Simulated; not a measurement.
Relaxing NiO₂

Theory: DFT PBE+U+D3(BJ), scalar-relativistic, plane waves, PAW. Run with 420 eV cutoff, 6×10×6 k-mesh, Gaussian smearing of 0.02 eV, no spin polarisation, U_eff Ni 6.2 eV on d shells.

What was changed: shear of c along a, cell held, atoms relaxed: -1.5 %.

Input:

```yaml
crystal:
  lattice:
    - [4.8626696186, 0.0, 0.0]
    - [0.0, 2.8076569458, 0.0]
    - [-1.676155239, 0.0, 4.5054762387]
  atoms:
    - { symbol: Ni, position: [0.0, 0.0, 0.0] }
    - { symbol: Ni, position: [0.5, 0.5, 0.0] }
    - { symbol: O, position: [0.7367672531, 0.0, 0.2119212893] }
    - { symbol: O, position: [0.2632327469, 0.0, 0.7880787107] }
    - { symbol: O, position: [0.2367672531, 0.5, 0.2119212893] }
    - { symbol: O, position: [0.7632327469, 0.5, 0.7880787107] }
basis:
  ecutwfc: 420
kpoints:
  mp_grid: { grid: [6, 10, 6] }
hamiltonian:
  xc: pbe
  dispersion: d3bj
  hubbard: { sites: [{ species: Ni, l: d, u_eff: 6.2 }] }
scf:
  occupations: { method: gaussian, width: 0.02 }
output:
  forces: true
  stress: true
  eigenvalues: true
relax:
  adjacent_minimum: "off"
  f_tol: 0.008
  max_steps: 40
```

F is the free energy.

Steps:

```tsv
step	F − F(1) (eV)	largest force component (eV/Å)
1	0.0000	0.216
2	-0.0037	0.136
3	-0.0062	0.002
4	-0.0062	0.002
```

Relaxed structure:

```yaml
crystal:
  lattice:
    - [4.86267, 0.00000, 0.00000]
    - [0.00000, 2.80766, 0.00000]
    - [-1.67616, 0.00000, 4.50548]
  atoms:
    - { symbol: Ni, position: [0.00000, 0.00000, 0.00000] }
    - { symbol: Ni, position: [0.50000, 0.50000, 0.00000] }
    - { symbol: O, position: [0.73969, 0.00000, 0.21190] }
    - { symbol: O, position: [0.26031, 0.00000, 0.78810] }
    - { symbol: O, position: [0.23969, 0.50000, 0.21190] }
    - { symbol: O, position: [0.76031, 0.50000, 0.78810] }
```

Symmetry: C2/m, No. 12, monoclinic system. Conventional cell: a = 4.863 Å, b = 2.808 Å, c = 4.807 Å, α = 90.00°, β = 110.41°, γ = 90.00°. Ni (site symmetry 2/m) has 6 O at 1.88 Å as nearest neighbours. O (site symmetry m) is surrounded by 3 Ni at 1.88 Å.

The run converged. The run took of the order of 60 core-seconds.